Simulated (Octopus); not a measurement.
The system is CsH.

```
Cs H
1.0
     3.81841    0.00000    0.00000
     0.00000    3.81841    0.00000
     0.00000    0.00000    3.81841
Cs H
1 1
Direct
  0.00000 0.00000 0.00000
  0.50000 0.50000 0.50000
```

The cell comes from a database or a generator and needn't be the stable form of this composition.

```yaml
Program: Octopus 16.4
Task: single point
Functional: PBE
Potentials_or_basis: pseudodojo_pbe (PseudoDojo 0.5, PBE)
Grid_spacing: 0.127 Å
k_mesh: 7 × 7 × 7
Occupations: fermi-dirac, width 0.05 eV
Spin: no spin polarisation
```

On this cell: largest force zero by symmetry; band gap on the k mesh 3.07 eV, indirect (least direct gap 3.18 eV).

The same run follows on a disturbed copy (atoms moved at random, drawn with an rms of 0.05 Å):

```
Cs H
1.0
     3.81841    0.00000    0.00000
     0.00000    3.81841    0.00000
     0.00000    0.00000    3.81841
Cs H
1 1
Direct
  0.98351 0.99981 0.99523
  0.50324 0.49346 0.50538
```

What changes?

The energy moves by +0.6 meV/atom; largest force 0.032 eV/Å; band gap on the k mesh 3.08 eV, indirect (least direct gap 3.18 eV).

Forces on the atoms (eV/Å):
```
Cs   0.027 -0.009  0.014
H   -0.027  0.009 -0.014
```

Caveats: spin-orbit coupling is left out, which moves the levels of the heavy elements; an odd mesh through Γ misses points on the zone boundary, where band edges often lie.

Of two timed runs behind this (PBE single point; inputs of 2 atoms), the shorter needed 1.9 min of wall time and the longer 16 min, on one thread of Arm Neoverse V1. Launch command: `OMP_NUM_THREADS=1 octopus > out.log`. The hosts were shared with other jobs.
